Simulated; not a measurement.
Level of theory: DFT PBE, scalar-relativistic, plane waves, PAW. Settings: cutoff 420 eV, Γ-centred meshes spaced at most about 0.3 Å⁻¹, and about 0.25 Å⁻¹ or finer for metals (2π included), Gaussian smearing. No spin polarisation.

All energies are static (0 K, no zero-point motion).

Compare these two cells of Sn4As3, each relaxed at this level.

A.

```cif
data_structure
_symmetry_space_group_name_H-M 'P-62m'
_symmetry_Int_Tables_number 189
_cell_length_a 5.9431
_cell_length_b 5.9431
_cell_length_c 5.7528
_cell_angle_alpha 90.000
_cell_angle_beta 90.000
_cell_angle_gamma 120.000
_cell_volume 175.97
loop_
_atom_site_label
_atom_site_type_symbol
_atom_site_symmetry_multiplicity
_atom_site_Wyckoff_symbol
_atom_site_fract_x
_atom_site_fract_y
_atom_site_fract_z
_atom_site_occupancy
Sn1 Sn 2 c 0.33333 0.66667 0.00000 1
Sn2 Sn 1 b 0.00000 0.00000 0.50000 1
Sn3 Sn 1 a 0.00000 0.00000 0.00000 1
As1 As 3 g 0.53078 0.00000 0.50000 1
```

B.

```cif
data_structure
_symmetry_space_group_name_H-M 'R-3m:H'
_symmetry_Int_Tables_number 166
_cell_length_a 4.1465
_cell_length_b 4.1465
_cell_length_c 36.8518
_cell_angle_alpha 90.000
_cell_angle_beta 90.000
_cell_angle_gamma 120.000
_cell_volume 548.73
loop_
_atom_site_label
_atom_site_type_symbol
_atom_site_symmetry_multiplicity
_atom_site_Wyckoff_symbol
_atom_site_fract_x
_atom_site_fract_y
_atom_site_fract_z
_atom_site_occupancy
Sn1 Sn 6 c 0.66667 0.33333 0.19828 1
Sn2 Sn 6 c 0.66667 0.33333 0.04415 1
As1 As 3 a 0.00000 0.00000 0.00000 1
As2 As 6 c 0.33333 0.66667 0.23705 1
```

Question: Which form is favoured at zero pressure, and by what margin per atom?

Answer: B is lower, by 0.30 eV/atom. A has space group P-62m (No. 189), 25.1 Å³/atom and no gap on its mesh; B has space group R-3m (No. 166), 26.1 Å³/atom and no gap. Counting As atoms around Sn (those within 1.25 times the shortest such distance or 1.15 times the sum of covalent radii; a plus sign parts nearer from farther groups; the shortest distance is added where it is long for a bond; a slash parts the counts of unlike sites), A has Sn 3+3/6 from 3.4 Å/12 from 4.0 Å and B has Sn 3/6. The lower one is the more open, so pressure narrows the difference. Origin: A, invented; B, reached from a cell as deposited in COD, among other starts.

In P-62m, R-3m an odd number of electrons in the primitive cell allows no gap without spin; a larger cell or a magnetic state could open one. Cells relaxed within their symmetry can be saddle points.
